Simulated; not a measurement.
Crystal: PIr2.

```
CELL_PARAMETERS angstrom
0.00000 2.76750 2.76750
2.76750 0.00000 2.76750
2.76750 2.76750 0.00000
ATOMIC_POSITIONS crystal
Ir 0.75000 0.75000 0.75000
Ir 0.25000 0.25000 0.25000
P 0.00000 0.00000 0.00000
```

```yaml
Program: an electronic-structure code
Task: relaxation of cell and atoms
Functional: LDA
Potentials_or_basis: built-in PAW
Cutoff: "420 eV (not typed: the program's choice for these potentials)"
k_mesh: 8 × 8 × 8
Occupations: fermi-dirac, width 0.05 eV
Spin: no spin polarisation
```

At the start: volume 14.13 Å³/atom.

**Question.** How do energy, volume and symmetry change on relaxing?

**Answer.** It ends after 5 steps and the volume is 13.91 Å³/atom (-1.6 %); space group Fm-3m (No. 225, to 0.05 Å).

Step by step:
| step | energy change (eV) | largest force (eV/Å) | volume (Å³) |
| --- | --- | --- | --- |
| 1 | 0.0000 | 0.0000 | 42.39 |
| 2 | -0.0090 | 0.0000 | 41.48 |
| 3 | -0.0104 | 0.0000 | 41.73 |
| 4 | -0.0104 | 0.0000 | 41.73 |
| 5 | -0.0102 | 0.0000 | 41.73 |

Final structure:
```xyz
3
Lattice="0.0000 2.7529 2.7529 2.7529 0.0000 2.7529 2.7529 2.7529 0.0000" Properties=species:S:1:pos:R:3 pbc="T T T"
Ir    4.1294    4.1294    4.1294
Ir    1.3765    1.3765    1.3765
P     0.0000    0.0000    0.0000
```

Caveat: the plane-wave basis is chosen anew once the cell has moved, so the energies of steps on either side of that aren't comparable; the PAW data sets come from PBE, with cores solved anew for the run's functional, which leaves a small shift of forces and pressure.

The LDA cell relaxation behind this (3 atoms in its input) took 2.4 s (wall time) on 2 threads of Intel Xeon 6975P-C (Granite Rapids), with a peak memory of 0.38 GiB. Command: `dft run input.yaml --threads 2 --pin off --max-ram 5632MiB --backend cpu --events-out ev --progress --plain --runs-dir out`. The host was shared, so the time is rough. The program was a development build.
